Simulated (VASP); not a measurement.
A run of VASP 6.6.1 is set up as follows.

INCAR

```
  PREC = Accurate
  ENCUT = 520
  EDIFF = 1E-7
  ISMEAR = 0
  SIGMA = 0.02
  LREAL = False
  LASPH = True
  NELM = 60
  ALGO = Fast
  ISIF = 2
  LWAVE = False
  LCHARG = False
  GGA = CA
  ICORELEVEL = 1
```

The input KPOINTS:

```
Automatic mesh
0
Gamma
  7 7 4
```

The input POSCAR:

```
InAs
1.0
    4.3113997005      0.0000000000      0.0000000000
   -2.1556998503      3.7337816665      0.0000000000
    0.0000000000      0.0000000000      7.0887855800
In As
2 2
Direct
    0.3333333333      0.6666666667      0.0005881400
    0.6666666667      0.3333333333      0.5005881400
    0.3333333333      0.6666666667      0.3749118600
    0.6666666667      0.3333333333      0.8749118600
```

Potentials or basis: VASP PAW LDA potentials, release 64 (In_d, As).

Command:

```bash
$ cat potpaw_LDA.64/In_d/POTCAR potpaw_LDA.64/As/POTCAR > POTCAR
$ mpirun -np 1 vasp_std > vasp.out
```

Q: What does it give for the pressure?

A: -2.2 GPa.

Q: Estimate the band gap on the k mesh.

A: None (metal or under the smearing width).

Core levels (eV, on the scale of the bands):
```csv
atom,levels
1 In,"1s -27581.1, 2s -4127.7, 2p -3710.0, 3s -776.1, 3p -638.7, 3d -424.1, 4s -110.4, 4p -69.3"
2 In,"1s -27581.1, 2s -4127.7, 2p -3710.0, 3s -776.1, 3p -638.7, 3d -424.1, 4s -110.4, 4p -69.3"
3 As,"1s -11648.8, 2s -1470.3, 2p -1290.6, 3s -178.9, 3p -123.2, 3d -30.9"
4 As,"1s -11648.8, 2s -1470.3, 2p -1290.6, 3s -178.9, 3p -123.2, 3d -30.9"
```

Caveat: this crystal is a semiconductor, whose small gap the functional closes, so the metal is an error of the method.

Cost: the VASP run behind this (4 atoms in its input) took 28 s (wall time) on one MPI rank of Intel Xeon 6975P-C (Granite Rapids). The host was shared with other jobs.
